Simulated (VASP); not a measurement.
# SrAlSi (P-6m2) in VASP: relaxation of cell and atoms with AM05

Aim: the relaxation of cell and atoms of SrAlSi with AM05.

All numbers are computed with VASP 6.6.1; they aren't measurements. Logs are shortened: lines on timing, memory, paths and dates and some standing lists are left out, and cuts for length are marked.

**1. The structure**

The structure is hexagonal, space group P-6m2 (No. 187). Conventional cell: a = 4.245 Å, b = 4.245 Å, c = 4.655 Å, α = 90.00°, β = 90.00°, γ = 120.00°. Sr (site symmetry -6m2) is surrounded by 6 Al at 3.38 Å and 6 Si at 3.38 Å. Al (site symmetry -6m2) is surrounded by 3 Si at 2.45 Å. Si (site symmetry -6m2) is surrounded by 3 Al at 2.45 Å.

Measurements of this composition are mostly on another form, of space group No. 191.

**2. Relaxation of cell and atoms, AM05**

The input, INCAR:

```
SYSTEM = SrAlSi
  PREC = Accurate
  ENCUT = 600
  EDIFF = 1E-7
  ISMEAR = 1
  SIGMA = 0.1
  LREAL = .False.
  LASPH = .True.
  NELM = 80
  ALGO = Normal
  ISIF = 3
  LWAVE = .False.
  LCHARG = .False.
  GGA = AM
  IBRION = 2
  NSW = 90
  EDIFFG = -0.005
```

The input, KPOINTS:

```
regular mesh
0
Gamma
  12 12 8
  0 0 0
```

The input, POSCAR:

```
SrAlSi                                  
1.0
    4.2452367605      0.0000000000     -0.0000000000
   -2.1226183802      3.6764828797      0.0000000000
    0.0000000000     -0.0000000000      4.6545196798
  Sr              Al              Si            
     1     1     1
Direct
     0.0000000000000000    0.0000000000000000    0.0000000000000000
     0.6666666699999979    0.3333333300000021    0.5000000000000000
     0.3333333300000021    0.6666666699999979    0.5000000000000000
```

Potentials or basis: VASP PAW PBE potentials, release 64 (Sr_sv, Al, Si).

Run with:

```console
> cat potpaw_PBE.64/Sr_sv/POTCAR potpaw_PBE.64/Al/POTCAR potpaw_PBE.64/Si/POTCAR > POTCAR
> mpirun -np 1 vasp_std > vasp.out
```

OUTCAR:

```text
SYSTEM = SrAlSi
   PREC = Accurate
   ENCUT = 600
   EDIFF = 1E-7
   ISMEAR = 1
   LREAL = .False.
   LASPH = .True.
   NELM = 80
   ISIF = 3
   GGA = AM
   IBRION = 2
   NSW = 90
   EDIFFG = -0.005

 ion  position               nearest neighbor table
   1  0.000  0.000  0.000-   2 3.38   3 3.38   2 3.38   3 3.38   3 3.38   3 3.38   2 3.38   2 3.38
                             2 3.38   2 3.38   3 3.38   3 3.38
   2  0.667  0.333  0.500-   3 2.45   3 2.45   3 2.45   1 3.38   1 3.38   1 3.38   1 3.38   1 3.38
                             1 3.38
   3  0.333  0.667  0.500-   2 2.45   2 2.45   2 2.45   1 3.38   1 3.38   1 3.38   1 3.38   1 3.38
                             1 3.38

  LATTYP: Found a hexagonal cell.
 ALAT       =     4.2452367605
 C/A-ratio  =     1.0964099160

  Lattice vectors:

 A1 = (   4.2452367605,   0.0000000000,   0.0000000000)
 A2 = (  -2.1226183802,   3.6764828797,   0.0000000000)
 A3 = (   0.0000000000,   0.0000000000,   4.6545196798)

Analysis of symmetry for initial positions (statically):
=====================================================================
 Subroutine PRICEL returns:
 Original cell was already a primitive cell.

 Routine SETGRP: Setting up the symmetry group for a
 hexagonal supercell.

 Subroutine GETGRP returns: Found 12 space group operations
 (whereof 12 operations were pure point group operations)
 out of a pool of 24 trial point group operations.

The static configuration has the point symmetry D_3h.

Analysis of symmetry for dynamics (positions and initial velocities):
=====================================================================
 Subroutine PRICEL returns:
 Original cell was already a primitive cell.

 Routine SETGRP: Setting up the symmetry group for a
 hexagonal supercell.

 Subroutine GETGRP returns: Found 12 space group operations
 (whereof 12 operations were pure point group operations)
 out of a pool of 24 trial point group operations.

The dynamic configuration has the point symmetry D_3h.

 Subroutine INISYM returns: Found 12 space group operations
 (whereof 12 operations are pure point group operations),
 and found     1 'primitive' translations

----------------------------------------------------------------------------------------

                                     Primitive cell

  volume of cell :      72.6456

  direct lattice vectors                    reciprocal lattice vectors
     4.245236761  0.000000000  0.000000000     0.235558122  0.135999545  0.000000000
    -2.122618380  3.676482880  0.000000000     0.000000000  0.271999091  0.000000000
     0.000000000  0.000000000  4.654519680     0.000000000  0.000000000  0.214844940

  length of vectors
     4.245236761  4.245236760  4.654519680     0.271999091  0.271999091  0.214844940

  position of ions in fractional coordinates (direct lattice)
     0.000000000  0.000000000  0.000000000
     0.666666670  0.333333330  0.500000000
     0.333333330  0.666666670  0.500000000

  ion indices of the primitive-cell ions
   primitive index   ion index
                 1           1
                 2           2
                 3           3

----------------------------------------------------------------------------------------

 KPOINTS: regular mesh

Automatic generation of k-mesh.
 Grid dimensions read from file:
 generate k-points for:   12   12    8

 Generating k-lattice:

  Cartesian coordinates                     Fractional coordinates (reciprocal lattice)
     0.019629844  0.011333295  0.000000000     0.083333333 -0.000000000  0.000000000
     0.000000000  0.022666591  0.000000000     0.000000000  0.083333333  0.000000000
     0.000000000  0.000000000  0.026855617     0.000000000  0.000000000  0.125000000

  Length of vectors
     0.022666591  0.022666591  0.026855617

  Shift w.r.t. Gamma in fractional coordinates (k-lattice)
     0.000000000  0.000000000  0.000000000

 Subroutine IBZKPT returns following result:
 ===========================================

 Found     95 irreducible k-points:

 Following reciprocal coordinates:
            Coordinates               Weight
  0.000000  0.000000  0.000000      1.000000
  0.083333  0.000000  0.000000      6.000000
  0.166667 -0.000000  0.000000      6.000000
  0.250000  0.000000  0.000000      6.000000
  0.333333 -0.000000  0.000000      6.000000
  0.416667  0.000000  0.000000      6.000000
[... 16 lines left out ...]
  0.250000  0.000000  0.125000     12.000000
  0.333333 -0.000000  0.125000     12.000000
 [... further k-points ...]
   k-points           NKPTS =     95   k-points in BZ     NKDIM =     95   number of bands    NBANDS=     12
   number of dos      NEDOS =    301   number of ions     NIONS =      3
   total plane-waves  NPLWV =  51840
   dimension x,y,z NGX =    36 NGY =   36 NGZ =   40
   dimension x,y,z NGXF=    72 NGYF=   72 NGZF=   80
   ions per type =               1   1   1
   NGX,Y,Z   is equivalent  to a cutoff of  14.10, 14.10, 14.29 a.u.
   NGXF,Y,Z  is equivalent  to a cutoff of  28.20, 28.20, 28.57 a.u.
 SYSTEM =  SrAlSi
   PREC   = accura    normal or accurate (medium, high low for compatibility)
   ISTART =      0    job   : 0-new  1-cont  2-samecut
   ICHARG =      2    charge: 1-file 2-atom 10-const
   ISPIN  =      1    spin polarized calculation?
   LNONCOLLINEAR =      F non collinear calculations
   LSORBIT =      F    spin-orbit coupling
   LASPH  =      T    aspherical Exc in radial PAW
   ENCUT  =  600.0 eV  44.10 Ry    6.64 a.u.   8.48  8.48  9.30*2*pi/ulx,y,z
   NELM   =     80;   NELMIN=  2; NELMDL= -5     # of ELM steps
   EDIFF  = 0.1E-06   stopping-criterion for ELM
   LREAL  =      F    real-space projection
   EDIFFG = -.5E-02   stopping-criterion for IOM
   NSW    =     90    number of steps for IOM
   IBRION =      2    ionic relax: 0-MD 1-quasi-New 2-CG
   NFREE  =      1    steps in history (QN), initial steepest desc. (CG)
   ISIF   =      3    stress and relaxation
   ISYM   =      2    0-nonsym 1-usesym 2-fastsym
   POTIM  = 0.5000    time-step for ionic-motion
   TEBEG  =    0.0;   TEEND  =   0.0 temperature during run
   PSTRESS=    0.0 pullay stress
   NELECT =      17.0000    total number of electrons
   NUPDOWN=      -1.0000    fix difference up-down
   EMIN   =  10.00;   EMAX   =-10.00  energy-range for DOS
   EFERMI =   0.00;   METHOD = LEGACY
   ISMEAR =     1;   SIGMA  =   0.10  broadening in eV -4-tet -1-fermi 0-gaus
   EFERMI_NEDOS =   21; number of points for ismear=-14 and -15
   IALGO  =     38    algorithm
   IMIX   =      4    mixing-type and parameters
     AMIX     =   0.40;   BMIX     =  1.00
     AMIX_MAG =   1.60;   BMIX_MAG =  1.00
  volume/ion in A,a.u.               =      24.22       163.41
  Fermi-wavevector in a.u.,A,eV,Ry     =   1.008838  1.906427 13.847381  1.017754
  Thomas-Fermi vector in A             =   2.141729
   LORBIT       =      0    0 simple, 1 ext, 2 COOP (PROOUT), +10 PAW based schemes
   GGA     = AM    functional components
   LHFCALC =     F    Hartree Fock is set to
   AEXX    =    0.0000 exact exchange contribution
   IVDW    =     0    specifies the selected vdW correction
   LEPSILON=     F    determine dielectric tensor
   LRPA    =     F    only Hartree local field effects (RPA)
 conjugate gradient relaxation of ions
 non-spin polarized calculation
 Methfessel and Paxton  Order N= 1 SIGMA  =   0.10
  energy-cutoff  :      600.00
  volume of cell :       72.65
 maximum number of plane-waves:      2471
 NGX is ok and might be reduce to    36
   NGX = 17   NGY = 17   NGZ = 19

 number of electron      17.0000000 magnetization

 Free energy of the ion-electron system (eV)
  ---------------------------------------------------
  ext. energy  EPLUGINS =         0.00000000
  ---------------------------------------------------
  free energy    TOTEN  =       -12.41393418 eV

  energy without entropy =      -12.41345268  energy(sigma->0) =      -12.41377368

 E-fermi :   4.7152     XC(G=0):  -9.3728

 val. band max:        4.7052006833   @ k =   0.3333   0.0833   0.0000
 cond. band min:       4.7366130118   @ k =   0.2500   0.0833   0.5000
 fundamental gap:      0.0314123284
 Fermi energy:         4.7151564622

 k-point     1 :       0.0000    0.0000    0.0000
  band No.  band energies     occupation
      1     -30.3995      2.00000
      2     -12.5567      2.00000
      3     -12.3949      2.00000
      4     -12.3949      2.00000
      5      -5.0202      2.00000
      6       3.1306      2.00000
      7       3.3349      2.00000
      8       3.3349      2.00000
      9       4.3808      2.00002
     10       5.6035     -0.00000
     11       7.1128      0.00000
     12       7.1128      0.00000

 k-point     2 :       0.0833    0.0000    0.0000
  band No.  band energies     occupation
      1     -30.3987      2.00000
      2     -12.5542      2.00000
      3     -12.4101      2.00000
      4     -12.3982      2.00000
      5      -4.9445      2.00000
      6       2.7711      2.00000
      7       3.1330      2.00000
      8       3.2658      2.00000
      9       4.5038      2.01088
     10       6.0293     -0.00000
     11       6.9477      0.00000
     12       7.2676      0.00000

 k-point     3 :       0.1667   -0.0000    0.0000
  band No.  band energies     occupation
      1     -30.3965      2.00000
      2     -12.5473      2.00000
      3     -12.4509      2.00000
      4     -12.4070      2.00000
      5      -4.7227      2.00000
      6       1.7721      2.00000
      7       3.0952      2.00000
      8       3.1452      2.00000
      9       4.6849      1.48770
     10       6.0355     -0.00000
     11       7.5879      0.00000
     12       7.6945      0.00000
[... 286 lines left out ...]
 k-point    23 :       0.2500    0.0000    0.1250
  band No.  band energies     occupation
      1     -30.3932      2.00000
      2     -12.5525      2.00000
      3     -12.5026      2.00000
      4     -12.4178      2.00000
      5      -4.3137      2.00000
      6       0.7759      2.00000
      7       2.7855      2.00000
      8       2.8718      2.00000
      9       4.7504      0.44241
     10       6.5383     -0.00000
     11       7.0148      0.00000
     12       7.7157      0.00000

 k-point    24 :       0.3333   -0.0000    0.1250
  band No.  band energies     occupation
      1     -30.3902      2.00000
      2     -12.5571      2.00000
      3     -12.5399      2.00000
      4     -12.4296      2.00000
      5      -3.8813      2.00000
      6      -0.1641      2.00000
      7       2.6756      2.00000
      8       2.9867      2.00000
      9       4.4287      2.00039
     10       6.2296     -0.00000
     11       7.1454      0.00000
     12       7.9249      0.00000

 [... further k-points ...]
[... 5 lines left out ...]
  --------------------------------------------------------------------------------------
  -------------------------------------------------------------------------------------
  Total       -0.0134677     -0.0134677     -0.0123148     -0.0000000      0.0000000      0.0000000
  in kB       -0.2970268     -0.2970268     -0.2715991     -0.0000000      0.0000000      0.0000000
  external PRESSURE =      -0.2885509 kB  Pullay stress =       0.0000000 kB

 VOLUME and BASIS-vectors are now :
 -----------------------------------------------------------------------------
  energy-cutoff  :      600.00
  volume of cell :       72.65
      direct lattice vectors                 reciprocal lattice vectors
     4.245236761  0.000000000  0.000000000     0.235558122  0.135999545  0.000000000
    -2.122618380  3.676482880  0.000000000     0.000000000  0.271999091  0.000000000
     0.000000000  0.000000000  4.654519680     0.000000000  0.000000000  0.214844940

 POSITION                                       TOTAL-FORCE (eV/Angst)
 -----------------------------------------------------------------------------------
      0.00000      0.00000      0.00000         0.000000      0.000000      0.000000
      2.12262      1.22549      2.32726         0.000000      0.000000      0.000000
     -0.00000      2.45099      2.32726        -0.000000     -0.000000      0.000000
 -----------------------------------------------------------------------------------
    total drift:                                0.000002     -0.000001      0.000000

  FREE ENERGIE OF THE ION-ELECTRON SYSTEM (eV)
  ---------------------------------------------------
  free  energy   TOTEN  =       -12.4139341792 eV

  energy  without entropy=      -12.4134526757  energy(sigma->0) =      -12.41377368

 reached required accuracy - stopping structural energy minimisation
```

It took 62 s on 1 thread of Intel Xeon Platinum 8488C (Sapphire Rapids), shared host; peak memory 0.3 GiB.

What came out:

- Free energy: -12.4139 eV
- Pressure after relaxing: 0.0 GPa
- Band gap on the k mesh: none (metal or under the smearing width)

Final structure:
```xyz
3
Lattice="4.2452 0.0000 0.0000 -2.1226 3.6765 0.0000 0.0000 0.0000 4.6545" Properties=species:S:1:pos:R:3 pbc="T T T"
Sr    0.0000    0.0000    0.0000
Al    2.1226    1.2255    2.3273
Si    0.0000    2.4510    2.3273
```

Caveat: the relaxation stopped at its first step, so nothing moved; the PAW data sets were made with another functional, which shifts forces and pressure a little.
